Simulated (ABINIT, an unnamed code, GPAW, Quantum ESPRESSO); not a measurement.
# TiPd: 4 runs at one level of theory

```
Pd Ti
1.0
     3.18000    0.00000    0.00000
     0.00000    3.18000    0.00000
     0.00000    0.00000    3.18000
Pd Ti
1 1
Direct
  0.00000 0.00000 0.00000
  0.50000 0.50000 0.50000
```

Alike in all runs: task single point; functional PBEsol; k mesh 8 × 8 × 8; occupations fermi-dirac, width 0.05 eV; no spin polarisation; no spin-orbit coupling. Pressure is positive in compression and, in plane waves, holds the error of the finite cutoff.

```tsv
program and potentials	plane-wave cutoff (eV)	notes	band gap (eV)	pressure (GPa)
Quantum ESPRESSO, GBRV 1.5 PBEsol	612	14 valence electrons an atom on average	no gap	-6.97
GPAW, PAW data sets generated for this functional	600	14 valence electrons an atom on average	no gap	-6.81
unnamed code, all-electron LAPW, scalar-relativistic	-	-	no gap	-6.87
ABINIT, PseudoDojo NC SR PBEsol v0.4.1 standard	1143	15 valence electrons an atom on average	no gap	-6.91
```

None finds a gap. The pressure spans -6.97 (Quantum ESPRESSO, GBRV 1.5 PBEsol) to -6.81 GPa (GPAW, PAW data sets generated for this functional), with all-electron results at -6.87.

Differences between rows come from potentials, basis sets and numerical settings, since the functional is the same but for its coding. Runs on potential files found faulty are left out.

All four runs describe a metal whose cubic CsCl-type cell is stretched beyond its PBEsol equilibrium volume: the negative pressure means that the lattice would contract if released. The all-electron value of -6.87 GPa lies inside the range of the other three, so the tension is a property of the functional at this volume rather than an artefact of one potential.

The metallic character follows from the partly filled d manifold. Pd 4d states lie mostly below the Fermi level and Ti 3d states mostly above it, but their hybridisation and broad dispersion leave no gap between them. The same d-d bonding, with some charge transfer towards the more electronegative Pd, gives the alloy its cohesion and probably much of its resistance to expansion.

The contraction implied here concerns volume only. In TiPd the cubic phase is the high-temperature austenite, which transforms to an orthorhombic martensite on cooling, and a hydrostatic pressure at one fixed geometry cannot reveal the shear and shuffle instabilities behind that transformation.

Wall time of the runs with 2 atoms in the input: PBEsol single point in the unnamed code, 18 s on one thread. They ran on various Arm Neoverse and Intel Xeon processors. The times give a sense of scale. The hosts were shared, so the times are rough. The unnamed code was a development build. The version of Quantum ESPRESSO was 7.5.
